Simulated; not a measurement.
# Fitting the PBEsol energy curve of YSn3

```cif
data_structure
_symmetry_space_group_name_H-M 'Pm-3m'
_symmetry_Int_Tables_number 221
_cell_length_a 4.7003
_cell_length_b 4.7003
_cell_length_c 4.7003
_cell_angle_alpha 90.000
_cell_angle_beta 90.000
_cell_angle_gamma 90.000
_cell_volume 103.84
loop_
_atom_site_label
_atom_site_type_symbol
_atom_site_symmetry_multiplicity
_atom_site_Wyckoff_symbol
_atom_site_fract_x
_atom_site_fract_y
_atom_site_fract_z
_atom_site_occupancy
Sn1 Sn 3 c 0.00000 0.50000 0.50000 1
Y1 Y 1 a 0.00000 0.00000 0.00000 1
```

The cell is a database's computed one, not the measured one.

The cell was scaled at fixed shape and fractions and run with an electronic-structure code, all-electron LAPW, scalar-relativistic; PBEsol, k mesh 6 × 6 × 6 on the cell of 4 atoms, fermi-dirac occupations of 0.05 eV, no spin polarisation, no spin-orbit coupling. Energies are those that the program minimises, any entropy of the smearing included. For a metal such a mesh isn't converged to the digits shown.

| V (Å³/atom) | energy over the lowest row (meV/atom) |
| --- | --- |
| 24.4035 | 4.11 |
| 24.9228 | 0.00 |
| 25.4420 | 0.41 |
| 25.9612 | 4.83 |
| 26.4804 | ? |
| 26.9997 | 24.03 |
| 27.5189 | 38.15 |

Fit the third-order Birch-Murnaghan form, give V0, B0 and B′, and predict the energy left open.

With y = (V0/V)^(2/3), E = E0 + (9 V0 B0/16) [(y - 1)³ B′ + (y - 1)² (6 - 4y)]. Least squares through the rows shown give V0 = 25.1319 Å³/atom, E0 = -0.34 meV, B0 = 64.01 GPa (1 eV/Å³ = 160.218 GPa) and B′ = 4.38, with a largest miss of 0.01 meV. At V = 26.4804 the form with these constants gives 12.82 meV; the run gave 12.81 meV an atom.

Run time: the PBEsol equation of state behind this (4 atoms in its input) took 57 s (wall time) on 2 threads of Arm Neoverse V2. The host was shared, so the time is rough. The program was a development build.
